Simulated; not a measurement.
The calculation used DFT PBE, scalar-relativistic, plane waves, PAW. All cells share a 420 eV cutoff and Γ-centred k meshes spaced at most 0.3 Å⁻¹ (0.19 for metals, 2π included).

Temperature and zero-point effects are left out. Larger cells and other orderings weren't all tried, so the list isn't exhaustive. For metals, differences of a few meV/atom aren't resolved. No run is spin-polarised.

6 distinct structures were compared, and 2 of them are shown here.

Task: Which of these relaxed structures of K2S3 is the lowest in energy?
A.

```
K S
1.0
     3.67232   -5.11771    0.00000
     3.67232    5.11771    0.00000
     0.00000    0.00000    7.57871
K S
4 6
Direct
  0.58364 0.41636 0.15590
  0.41636 0.58364 0.65590
  0.10561 0.89439 0.88788
  0.89439 0.10561 0.38788
  0.07422 0.38702 0.00072
  0.92578 0.61298 0.50072
  0.61298 0.92578 0.00072
  0.38702 0.07422 0.50072
  0.80102 0.19898 0.84548
  0.19898 0.80102 0.34548
```

B.

```
K S
1.0
     2.09943    1.21210    9.34813
    -2.09943    1.21210    9.34813
     0.00000   -2.42421    9.34813
K S
2 3
Direct
  0.40134 0.40134 0.40134
  0.59866 0.59866 0.59866
  0.00000 0.00000 0.00000
  0.17471 0.17471 0.17471
  0.82529 0.82529 0.82529
```

Result: A. The Cmc2_1 (No. 36) one; the other lies 444 meV/atom higher.

Cost: 8 of the runs behind this (PBE cell relaxation; inputs of 4 to 32 atoms) needed 36 s to 4.9 min of wall time each (median 1.7 min), on 1 to 2 threads of Arm Neoverse V2 or Intel Xeon Platinum 8488C (Sapphire Rapids), where recorded. Some hosts were shared, and the program was a development build.
